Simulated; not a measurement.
Relaxed bulk BaSn:

```
Ba Sn
1.0
     2.68035   -6.35841    0.00000
     2.68035    6.35841    0.00000
     0.00000    0.00000    4.72491
Ba Sn
2 2
Direct
  0.86519 0.13481 0.75000
  0.13481 0.86519 0.25000
  0.57337 0.42663 0.75000
  0.42663 0.57337 0.25000
```

Miller indices refer to the conventional cell of Cmcm (No. 63), a = 5.361 Å, b = 12.717 Å, c = 4.725 Å, α = 90.00°, β = 90.00°, γ = 90.00°.

The (010) slab of 8 planes, 11.9 Å thick with 15 Å of vacuum as cut; outer planes Sn (top) and Ba (bottom).

Computed with an electronic-structure code, DFT PBE, scalar-relativistic, plane waves, PAW. Plane waves to 420 eV, a k mesh through Γ of 7×7×1 on the computed 8-atom cell and Gaussian smearing (0.10 eV); no spin polarisation. The cell repeats along c with a dipole correction in the vacuum.

Results for the relaxed slab:

For the relaxed slab, the surface energy (mean of both faces) is 1.00 J/m² and the work function is 4.56 eV (top), 2.23 eV (bottom). The dipole of the slab along +c, per cell is -0.33 e·Å.

Relaxation lowers the energy by 0.010 J/m² a face; the largest move is 0.151 Å.

```
plane (bottom to top) atoms spacing to next, bulk (Å) relaxed (Å) change (%)
                    1     Ba                      2.930        2.735        -6.6
                    2     Ba                      0.781        0.758        -3.0
                    3     Sn                      1.866        1.880        +0.7
                    4     Sn                      0.781        0.816        +4.4
                    5     Ba                      2.930        3.021        +3.1
                    6     Ba                      0.781        0.698       -10.7
                    7     Sn                      1.866        1.844        -1.2
                    8     Sn
```

Spin-orbit coupling is left out, which matters for the bands of heavy elements. In some of the runs charge leaks into the vacuum, so their work functions can be off.

Wall times, where recorded: PBE single point (2 runs, 4 to 8 atoms), 27 to 78 s each; PBE cell relaxation (4 atoms), 2.6 min; PBE relaxation (8 atoms), 7.2 min. They ran on one thread (processor not recorded). This isn't a like-for-like benchmark. The program was a development build.
